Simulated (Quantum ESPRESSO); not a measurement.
Crystal: MgSiP2.

```
P Si Mg
1.0
    -2.86050    2.86050    5.04750
     2.86050   -2.86050    5.04750
     2.86050    2.86050   -5.04750
P Si Mg
4 2 2
Direct
  0.14500 0.62500 0.02000
  0.87500 0.85500 0.48000
  0.60500 0.12500 0.98000
  0.37500 0.39500 0.52000
  0.75000 0.25000 0.50000
  0.00000 0.00000 0.00000
  0.25000 0.75000 0.50000
  0.50000 0.50000 0.00000
```

Base run:

```yaml
Program: Quantum ESPRESSO 7.5
Functional: PBE
Potentials_or_basis: SSSP 1.3 efficiency PBE
Cutoff: 748 eV
Density_cutoff: 5987 eV
k_mesh: 7 × 7 × 7
Occupations: fermi-dirac, width 0.05 eV
Spin: no spin polarisation
```

Its results: band gap on the k mesh 0.69 eV, indirect (least direct gap 0.75 eV); pressure 3.1 GPa; largest force 3.998 eV/Å.

Problem. The run is repeated on the same cell with these changes: functional from PBE to PBEsol; potentials or basis from SSSP 1.3 efficiency PBE to GBRV 1.5 PBEsol; cutoff from 748 eV to 612 eV; density cutoff from 5987 eV to 4898 eV; valence electrons from 32 to 48. What comes out?

Solution. Band gap on the k mesh 0.61 eV, indirect (least direct gap 0.63 eV); pressure 1.1 GPa; largest force 3.954 eV/Å.

Caveats: forces of over 1 eV/Å show positions far from the minimum, so gaps and moduli don't describe the material at rest; an odd mesh through Γ misses points on the zone boundary, where band edges often lie (some runs); some levels on the path didn't converge (some runs).

Wall-clock times with 8 atoms in the input: PBE single point, 73 s; PBEsol band structure, 4.3 min. They ran on 2 MPI ranks of Intel Xeon 6975P-C (Granite Rapids). Each time covers all that its run computed. The hosts were shared, so the times are rough.
